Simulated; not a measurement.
## PbS under changes of volume

One of the cells (26.686 Å³/atom); the others are scaled copies at fixed shape and fractional positions:

```xyz
2
Lattice="2.1127 1.2197 3.4519 -2.1127 1.2197 3.4519 0.0000 -2.4395 3.4519" Properties=species:S:1:pos:R:3 pbc="T T T"
Pb    0.0000    0.0000   10.1545
S     0.0000    0.0000    4.9193
```

The cell is a database's computed one.

| Property | Result |
| --- | --- |
| Program | unnamed code |
| Functional | r2SCAN |
| Potentials or basis | all-electron LAPW, scalar-relativistic |
| Cutoff | 179 eV (chosen from the basis error) |
| Basis error allowed | 0.001 eV/atom |
| k mesh | 8 × 8 × 8 |
| Occupations | fermi-dirac, width 0.05 eV |
| Spin | no spin polarisation |

| volume (Å³/atom) | energy over the lowest point (meV/atom) | pressure (GPa) | gap on the mesh (eV) | largest force (eV/Å) |
| --- | --- | --- | --- | --- |
| 25.085 | 19.16 | 4.1 | 0.47 | 0.046 |
| 25.618 | 8.18 | 2.6 | 0.55 | 0.033 |
| 26.152 | 1.95 | 1.2 | 0.64 | 0.021 |
| 26.686 | 0.00 | 0.0 | 0.71 | 0.010 |
| 27.220 | 1.90 | -1.1 | 0.78 | 0.001 |
| 27.753 | 7.25 | -2.1 | 0.84 | 0.011 |
| 28.287 | ? | ? | ? | ? |

Task: What does the run at 28.287 Å³/atom give?

Result: Energy over the lowest point 15.72 meV/atom; pressure -3.0 GPa; gap on the mesh 0.90 eV; largest force 0.021 eV/Å.

Worked out: A Birch-Murnaghan fit of order 3 (a polynomial in V^(-2/3)) to the other rows has its minimum at 26.68 Å³/atom with B0 = V·E''(V) = 58 GPa and B' = 4.3 at fixed shape and positions, which overstates the stiffness. It gives 15.72 meV/atom at 28.287 Å³/atom, against the run's 15.72, and -dE/dV = -3.0 GPa, against -3.0. A parabola through the other rows of the gap, of slope 2.86 eV per unit of ln V (its deformation potential) there, extrapolates to 0.90 eV, against the run's 0.90.

Energies are extrapolated to zero smearing.

Caveats: spin-orbit coupling is left out, which as a rule narrows the gap of such compounds by several tenths of an eV.

A mesh can miss the band edges.

Timing: 7 timed runs behind this (r2SCAN single point; inputs of 2 atoms) took 18 to 19 s of wall time each (median 19 s), on one thread of Intel Xeon Platinum 8488C (Sapphire Rapids). Launch command: `dft run input.yaml --threads 1 --pin off --max-ram 3072MiB --backend cpu --events-out ev --progress --plain --runs-dir out`. The hosts were shared with other jobs. The program was a development build.
